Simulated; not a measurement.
# SrFeO3 (Pm-3m): single point with PBE

Aim: the single point of SrFeO3 with PBE.

Program: an electronic-structure code. These are calculated values, not measurements. Logs are shortened: lines on timing, memory, paths and dates and some standing lists are left out, and cuts for length are marked.

**1. Starting point**

The structure is cubic, space group Pm-3m (No. 221). Conventional cell: a = 3.829 Å, b = 3.829 Å, c = 3.829 Å, α = 90.00°, β = 90.00°, γ = 90.00°. Sr (site symmetry m-3m) has 12 O at 2.71 Å as nearest neighbours. Around Fe (site symmetry m-3m) lie 6 O at 1.91 Å. Around O (site symmetry 4/mmm) lie 2 Fe at 1.91 Å.

The cell is a database's computed one.

**2. Single point, PBE, collinear spin, ferromagnetic start**

File input.yaml:

```yaml
crystal:
  lattice:
    - [3.8288137933, 0.0, 0.0]
    - [0.0, 3.8288137933, 0.0]
    - [0.0, 0.0, 3.8288137933]
  atoms:
    - { symbol: Sr, position: [0.0, 0.0, 0.0] }
    - { symbol: Fe, position: [0.5, 0.5, 0.5], spin: 4.5 }
    - { symbol: O, position: [0.5, 0.5, 0.0] }
    - { symbol: O, position: [0.5, 0.0, 0.5] }
    - { symbol: O, position: [0.0, 0.5, 0.5] }
hamiltonian:
  xc: pbe
  pseudopotentials: { kind: paw }
magnetization:
  spin_polarized: true
kpoints:
  mp_grid: { grid: [7, 7, 7] }
scf:
  occupations: { method: fermi_dirac, width: 0.05 }
output:
  forces: true
  stress: true
  eigenvalues: true
```

Potentials or basis: built-in PAW.

Run with:

```sh
> dft run input.yaml --threads 2 --pin off --max-ram 5120MiB --backend cpu --events-out ev --progress --plain --runs-dir out
```

The program printed:

```text
Warning: where an SCF of this run starts from atoms to list the orders of its open shells, Fe (site 1, from 0) starts with 4.00 μB on its 3d shell, in the place of the 4.50 μB that the deck gives it: its open shells can hold no more by Hund's first rule. To start from spheres of the given moment, type scf.initial_density.shell_occupations: []
Warning: RAYON_NUM_THREADS=2 ignored (pool sized by the plan → 2); use --threads N
Engine: dft, aarch64-unknown-linux-gnu
Pseudopotentials: kind: paw
Pseudopotential: Sr, paw, valence charge 10, recommended cutoff 420 eV (normal), Sr.paw
Pseudopotential: Fe, paw, valence charge 16, recommended cutoff 420 eV (normal), Fe.paw
Pseudopotential: O, paw, valence charge 6, recommended cutoff 420 eV (normal), O.paw
Functional definition: PBE
  parameter kappa = 0.804
  parameter beta = 0.06672455060314922
  exchange = pbe_x(kappa = kappa, mu = beta*pi^2/3)
  correlation = pbe_c(beta = beta)
Crystal: 5 atoms, lattice volume = 56.130 Å³
Basis set: ecut = 420 eV, 1045 PW (Γ), exchange–correlation on 54×54×54 points (8 copies of the dense FFT grid, shifted against one another)
Bands: 30, of which v1, the nominal top of the filled ones, is band 22 counted from 1 (21 counted from 0)
Symmetry: 48 space group operations
Space group: Pm-3m (ITA 221), of the structure as read, at distance tolerance 3.8e-5 Å
Magnetic group: BNS 221.92 (UNI 1594), of the structure as read, at distance tolerance 3.8e-5 Å
k-points: 20 of 343
Non-local potential: Sr, projectors of the file, l = 0: 3, l = 1: 2, l = 2: 2
Non-local potential: Fe, projectors of the file, l = 0: 3, l = 1: 2, l = 2: 3, l = 3: 1
Non-local potential: O, projectors of the file, l = 0: 2, l = 1: 2, l = 2: 1
PAW form: soft (Blöchl's): semilocal exchange-correlation on the pseudo side does not see the compensation charge
PAW one-centre angular grid: Sr, 110 points (default); XC on 64 Gauss nodes
PAW one-centre angular grid: Fe, 590 points (default); XC on 64 Gauss nodes
PAW one-centre angular grid: O, 110 points (default); XC on 64 Gauss nodes
Initial density: superposition of atomic densities (chi_scale 0.1, normalization cell, long waves kept (reshape's long-wave potential 0.00 eV rms))
Starting moments: Σ|m| = 4.5 μB on 1 of 5 sites
Initial wavefunctions: pseudopotential atomic-orbital guess
Functional: x = pbe(κ = 0.804, μ = 0.2195149727645171), c = pbe(β = 0.06672455060314922)
SCF iter   1: F=—  HF=-9730.077425 eV  |F-HF|=—  |Δ(HF+E_count)|=         —  Δρ=3.97e-2 (↑3.97e-2 ↓3.23e-2)  dr2=1.77e0  dr2_m=2.41e-1  M=3.655 μB ∫|m|=3.720 μB  β_m=0.30  ethr=3.10e-3  ⟨swp⟩=6.9  Hψ=5832  notcnv=0
Mixer restart at iter 1: flushing history
preconditioner: auto → Kerker (q_TF=auto, 2.620 Å⁻¹)  [metal: Δε(μ)=0.034 eV  Ē_g=13.142 eV  σ=0.050 eV  W_gap=0.17  n_scr=18 (ndim 8)  ℏωp=28.9 eV  f_vac=0.000  D(μ)=2.46/eV (n_scr^D=18)]
spin=Collinear: Kerker preconditioning applied to the charge; magnetization (m = ρ↑ − ρ↓) channel mixes plain (no charge-response kernel on spin).
[... 12 lines left out ...]
SCF iter  13: F=-9729.537790 eV  HF=-9729.537790 eV  |F-HF|=8.76e-9  |Δ(HF+E_count)|=   1.59e-9  Δρ=3.92e-6 (↑9.93e-7 ↓3.92e-6)  dr2=9.88e-9  dr2_m=1.81e-9  M=3.335 μB ∫|m|=3.421 μB  ethr=4.81e-11  ⟨swp⟩=9.2  Hψ=4760  notcnv=0
SCF 1 converged in 13 iterations: F = -9729.537790 eV  dr2 = 9.88e-9
the search or the solves at the SCF's close seem to have found levels that the self-consistency loop had missed (the run counts 1). By its estimate they hold under 1e-12 electrons; where the run keeps them, the occupations were computed again with them
SCF converged after 13 iterations
Magnetization: 3.3349 μB (23.6674 up, 20.3326 down)
Absolute magnetization: 3.4279 μB (∫|ρ↑−ρ↓|, with the PAW one-centre terms)
Spin contamination: 0.0504 ħ² per cell (⟨S²⟩ above its minimum at these occupations)
Per-site moments (μB) at R_I (Å): [(0.00959741698202417, 1.116794331321495), (2.580199055127084, 0.789692844868125), (0.14665479436375384, 0.789692844868125), (0.146654794363754, 0.789692844868125), (0.1466547943637541, 0.789692844868125)]
Free energy (F): -9729.537790 eV
Harris-Foulkes:  -9729.537790 eV  (|F-HF|=8.76e-9)
Internal energy: -9729.520786 eV  (E = F + TS)
E sigma→0 (E₀):  -9729.529288 eV
Entropy (-TS):   -0.017004 eV (-3.401 meV/atom)
Fermi energy:    11.071291 eV
--- Per-component energies (eV) ---
  E_band       = -351.198987
  E_kinetic    = 1115.188426
  E_local      = -4347.644860  (includes V_loc(G=0)·N_el)
  E_nonlocal   = 562.802677
  E_hartree    = 1676.342350
  E_xc         = -513.226674
  E_vxc        = -597.282892  (∫ρ·V_xc dr)
  E_paw        = -4529.983420  (= ΣΔE_a)
  E_vpaw       = -436.960795  (= ΣTr[D̂ρ^β])
  E_aug_tail   = 0.008598  (compensation charges beyond the density's cutoff)
  E_ewald      = -3693.007883
  E_smearing   = -0.017004  (= −TS)
  E_closure    = -0.000000  (closes the sum)
  Σ components = -9729.537790   (vs F -9729.537790, Δ=0.00e0)
--- Forces (eV/Å), atoms counted from 1 ---
  atom   1  Sr    -0.00000000     0.00000000     0.00000000
  atom   2  Fe     0.00000000    -0.00000000     0.00000000
  atom   3  O      0.00000000     0.00000000     0.00000000
  atom   4  O     -0.00000000     0.00000000    -0.00000000
  atom   5  O      0.00000000     0.00000000     0.00000000
  max |Σ_I F_I| component: 1.18e-28 eV/Å
--- Stress (GPa, compression-positive) ---
        1.072799       0.000000       0.000000
       -0.000000       1.072799       0.000000
        0.000000       0.000000       1.072799
  P = ⅓ Tr σ = 1.0728 GPa (10.728 kbar)
--- Band table (eV; the first three rows and the last of 40) ---
  k-point 0 ↑: bands = ["-79.0543", "-45.0384", "-45.0384", "-45.0384", "-21.9215", "-7.7991", "-6.2947", "-6.2947", "-3.9382", "-3.9382", "-3.9382", "6.4352", "6.4352", "6.4352", "7.4559", "7.4559", "7.4559", "8.9751", "8.9751", "9.0151", "9.0151", "9.0151", "9.7890", "9.7890", "9.7890", "16.1240", "16.1240", "17.1771", "18.8236", "18.8236"]
  k-point 1 ↑: bands = ["-79.0544", "-45.0387", "-45.0384", "-45.0384", "-21.9154", "-7.7891", "-6.3693", "-6.2865", "-3.9244", "-3.9244", "-3.8121", "5.9462", "6.4087", "6.4087", "7.2617", "7.2617", "7.4608", "8.6237", "8.8341", "8.9821", "9.1408", "9.1408", "9.8083", "9.8083", "10.3507", "16.4724", "16.4839", "17.6555", "18.8525", "19.1046"]
  k-point 2 ↑: bands = ["-79.0544", "-45.0395", "-45.0383", "-45.0383", "-21.9017", "-7.7943", "-6.4666", "-6.2679", "-3.8931", "-3.8931", "-3.5687", "5.1013", "6.3695", "6.3695", "6.8897", "6.8897", "7.4718", "8.0913", "8.4867", "8.9820", "9.2645", "9.2645", "9.9436", "9.9436", "11.1388", "17.2926", "17.3536", "18.9007", "18.9203", "19.7610"]
  k-point 19 ↓: bands = ["-75.7419", "-41.8157", "-41.8157", "-41.8157", "-21.8325", "-6.3542", "-6.1926", "-6.1926", "-4.1820", "-4.1820", "-4.0752", "4.3027", "5.7809", "5.7809", "6.6108", "6.7278", "6.7278", "10.4382", "10.4382", "10.5361", "12.3331", "12.3504", "12.3504", "15.2599", "15.2599", "18.0265", "18.0863", "18.0863", "20.5752", "20.5752"]
```

Wall time 3.3 s (2 threads of Arm Neoverse V2, shared host); peak memory 0.36 GiB.

What came out:

* Free energy: -9729.5378 eV
* Pressure: 1.1 GPa
* Band gap on the k mesh: none (metal or under the smearing width)
* Net moment: 3.33 μB per cell
* Absolute moment: 3.43 μB per cell
* Site moments: Sr +0.01; Fe +2.58; O +0.15 μB

Caveat: the pressure holds a Pulay correction of +0.7 GPa for the finite cutoff; a cell with one magnetic atom can't hold antiferromagnetic order, which such compounds often take; semilocal functionals often make such compounds metallic where correlation or magnetic order opens a gap, which also shifts bond lengths. With open d or f shells a metallic result of PBE can be an artefact of self-interaction; +U or a hybrid may open a gap.
